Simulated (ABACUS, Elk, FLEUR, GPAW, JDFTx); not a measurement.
## Fitting the PBEsol energy curve of HfO2

The structure is cubic, space group Fm-3m (No. 225). The conventional cell has a = 5.115 Å, b = 5.115 Å, c = 5.115 Å, α = 90.00°, β = 90.00°, γ = 90.00°. Hf (site symmetry m-3m) is surrounded by 8 O at 2.21 Å. Around O (site symmetry -43m) lie 4 Hf at 2.21 Å.

Measurements of this composition are mostly on another form, of space group No. 14.

The cell was scaled at fixed shape and fractions and run with Elk, all-electron APW+lo, large basis; PBEsol, k mesh 9 × 9 × 9 on the cell of 3 atoms, fermi-dirac occupations of 0.05 eV, no spin polarisation, no spin-orbit coupling. Energies are those that the program minimises, any entropy of the smearing included.

```tsv
V (Å³/atom)	energy over the lowest row (meV/atom)
10.4830	3.32
10.7060	0.00
10.9290	?
11.1521	15.42
11.3751	32.66
11.5982	55.40
11.8212	83.08
```

**Question.** Fit the third-order Birch-Murnaghan form, give V0, B0 and B′, and predict the energy left open.

**Answer.** With y = (V0/V)^(2/3), E = E0 + (9 V0 B0/16) [(y - 1)³ B′ + (y - 1)² (6 - 4y)]. Least squares through the rows shown give V0 = 10.6877 Å³/atom, E0 = -0.02 meV, B0 = 264.0 GPa (1 eV/Å³ = 160.218 GPa) and B′ = 4.22, with a largest miss of 0.01 meV. At V = 10.9290 the form with these constants gives 4.30 meV; the run gave 4.29 meV an atom. Other set-ups at this level, from all their volumes (Å³/atom, GPa): ABACUS, PseudoDojo NC SR 0.4.1 PBEsol standard, plane waves: V0 10.554, B0 268.3; FLEUR, all-electron, FLAPW: V0 10.691, B0 266.5; GPAW, PAW data sets generated for this functional: V0 10.703, B0 270.9; JDFTx, PseudoDojo-SR-PBEsol-0.4.1-standard with smoothed tails: V0 10.556, B0 268.3.

Wall times with 3 atoms in the input, where recorded: PBEsol equation of state in GPAW, 2.7 min on one thread of Arm Neoverse V2. Each time covers all that its run computed. The hosts were shared with other jobs, which can slow a run.
